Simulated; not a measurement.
AgAu: the effect of functional

AgAu:

```
CELL_PARAMETERS angstrom
1.44781 0.83589 4.69889
-1.44781 0.83589 4.69889
0.00000 -1.67178 4.69889
ATOMIC_POSITIONS crystal
Au 0.50000 0.50000 0.50000
Ag 0.00000 0.00000 0.00000
```

The cell comes from a database or a generator and needn't be the stable form of this composition.

The cell isn't the ideal one: volume scaled by 0.98.

Alike in all runs:

| Quantity | Value |
| --- | --- |
| Program | unnamed code |
| Task | single point |
| Potentials or basis | all-electron LAPW, scalar-relativistic |
| Cutoff | 246 eV (chosen from the basis error) |
| Basis error allowed | 0.001 eV/atom |
| k mesh | 11 × 11 × 11 |
| Occupations | fermi-dirac, width 0.05 eV |
| Spin | no spin polarisation |

```tsv
functional	pressure (GPa)
LDA	-6.9
PBEsol	?
r2SCAN	2.5
```

Q: What does the run with functional PBEsol give?

A: Pressure -2.2 GPa.

Time and hardware: 3 timed runs behind this (inputs of 2 atoms) took 1.9 to 2.3 min of wall time each, on one thread of Intel Xeon at 2.5 GHz (Skylake/Cascade Lake). The hosts were shared, and the program was a development build.
